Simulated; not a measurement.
# ZnH2O2: the band gap up the ladder of functionals

The task here is to estimate one member of a computed series from the others.

Code: an electronic-structure code. PAW datasets, plane waves. No spin polarisation and no zero-point or thermal motion.

## The structure to begin with

The cell was relaxed beforehand with r2SCAN+rVV10.

The symmetry is P-3m1 (No. 164, trigonal); a = 3.174 Å, c = 4.524 Å in the conventional setting, 7.90 Å³ an atom. Around Zn lie 6 O at 2.10 Å; around H lie 1 O at 0.96 Å; around O lie 1 H at 0.96 Å.

As a file:

Space group P-3m1 (No. 164). a = 3.174 Å, b = 3.174 Å, c = 4.524 Å, α = 90.00°, β = 90.00°, γ = 120.00°
```tsv
atom	site	symmetry	x	y	z
Zn	1a	-3m.	0.0000	0.0000	0.0000
H	2d	3m.	0.3333	0.6667	0.4414
O	2d	3m.	0.3333	0.6667	0.2282
```

The first run:

Contents of input.yaml:

```yaml
crystal:
  lattice:
    - [2.7488458588, -1.5872389051, 0.0393716194]
    - [2.7488458588, 1.5872389051, 0.0393716194]
    - [-0.0646101551, 0.0, 4.5239258138]
  atoms:
    - { symbol: Zn, position: [1.072079021, -0.072079021, 0.0] }
    - { symbol: H, position: [0.7387091843, 0.5946241188, 0.4414253519] }
    - { symbol: H, position: [0.4053758812, 0.2612908157, 0.5585746481] }
    - { symbol: O, position: [0.7387454708, 0.5945825574, 0.2282068797] }
    - { symbol: O, position: [0.4054174426, 0.2612545292, 0.7717931203] }
kpoints:
  mp_grid: { grid: [12, 12, 6] }
  band_path:
    path:
      - [[0.0, 0.0, 0.0], [0.499996547324, 0.4999919436817, 3.38014208308e-05], [0.3333310315493, 0.6666620630138, 3.380157643937e-05], [0.0, 0.0, 0.0], [5.303279529787e-19, -2.185167921978e-20, 0.4999999995782], [0.499996547324, 0.4999919436817, 0.500033800999], [0.3333310315493, 0.6666620630138, 0.5000338011546], [5.303279529787e-19, -2.185167921978e-20, 0.4999999995782]]
      - [[0.499996547324, 0.4999919436817, 0.500033800999], [0.499996547324, 0.4999919436817, 3.38014208308e-05]]
      - [[0.3333310315493, 0.6666620630138, 0.5000338011546], [0.3333310315493, 0.6666620630138, 3.380157643937e-05]]
    npoints: 10
hamiltonian:
  xc: pbe
scf:
  occupations: { method: fermi_dirac, width: 0.02 }
  n_extra_bands: 5
output:
  forces: true
  stress: true
  eigenvalues: true
  write_density: true
  write_potential: true
  elf: true
  volumetric_format: npy
```

On the command line:

```sh
$ dft run input.yaml --threads 4 --pin off --max-ram 5529MiB --backend cpu --events-out ev --progress --plain --runs-dir out
```

Steps of the session up to this table: PBE bands along the symmetry lines; Single point with r2SCAN; Single point with HSE06; Single point with PBE0; Single point with LDA; Single point with DDH-PBE0; Single point with Hartree-Fock.

One table of the session follows, with a row left open; its other results are not shown here.

```
       level  gap (eV)
         PBE      2.61
      r2SCAN      3.20
       HSE06      4.56
        PBE0      5.29
         LDA         ?
    DDH-PBE0      5.80
Hartree-Fock     13.98
```

**Question.** Estimate the row for LDA.

**Answer.** gap (eV): 2.45. In the column «gap (eV)» it is the lowest.

Meshes: PBE 12×12×6, r2SCAN 12×12×6, HSE06 6×6×4, PBE0 6×6×4, LDA 12×12×6, DDH-PBE0 6×6×4, Hartree-Fock 6×6×4

What this shows: The gap runs from 2.45 eV (LDA) to 13.98 eV (Hartree-Fock). Against HSE06, PBE is short by 1.95 eV, at 57 % of it, and r2SCAN 70 %. PBE0 lies 0.73 eV above HSE06, which differs from it by screening the long-range exchange.

To keep in mind: Warnings in the runs' records: stress exchange threshold loose, stress scf threshold loose.

Cost: 7 timed runs behind this (inputs of 5 atoms) took 13 s to 2.7 min of wall time each (median 1.8 min), on 4 threads of Intel Xeon at 2.5 GHz (Skylake/Cascade Lake). Among them: LDA single point, 13 s; PBE band structure, 15 s; r2SCAN single point, 24 s; HSE06 single point, 2.4 min; PBE0 single point, 2.7 min. The times give a sense of scale, and aren't a controlled comparison. The hosts were shared, so the times are rough. The program was a development build.
